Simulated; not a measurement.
Runs of the program on CaCl2. It takes space group P4_2/mnm (No. 136, tetragonal). Conventional cell: a = 6.405 Å, b = 6.405 Å, c = 4.184 Å, α = 90.00°, β = 90.00°, γ = 90.00°. Around Ca (site symmetry mmm) lie 6 Cl at 2.75 Å. Cl (site symmetry m2m) is surrounded by 3 Ca at 2.75 Å. The cell comes from a database or a generator and needn't be the stable form of this composition.

```tsv
level	gap on the mesh (eV)	pressure (GPa)	relaxed volume (Å³/atom)
revPBE	5.44	0.0	30.50
BLYP	5.24	0.0	30.24
PBEsol	5.24	0.0	27.73
RPBE	(b)	0.0	(a)
PBEsol+D3(BJ)	5.24	0.0	26.87
```

Alike in all rows: task relaxation of cell and atoms; potentials or basis built-in PAW; no spin polarisation; cell relaxed; k mesh 3 × 3 × 5; cutoff (eV) 420; smearing fermi-dirac 0.05 eV.

**Question.** Estimate the missing entries.

**Answer.** (a) 30.87; (b) 5.45.

Caveats: odd divisions of the mesh miss points on the zone boundary, where band edges often lie, so the gap on the mesh can be too wide; the plane-wave basis is chosen anew once the cell has moved, so the energies of steps on either side of that aren't comparable; the PAW data sets come from PBE, with cores solved anew for the run's functional, which leaves a small shift of forces and pressure.

A k mesh can miss the band edges.

Wall time of the runs with 6 atoms in the input: PBEsol+D3(BJ) cell relaxation, 8.1 s; PBEsol cell relaxation, 8.2 s; revPBE cell relaxation, 8.8 s; RPBE cell relaxation, 8.9 s; BLYP cell relaxation, 9.9 s. They ran on 2 threads of Arm Neoverse V2. This isn't a like-for-like benchmark. The hosts were shared with other jobs. The program was a development build.
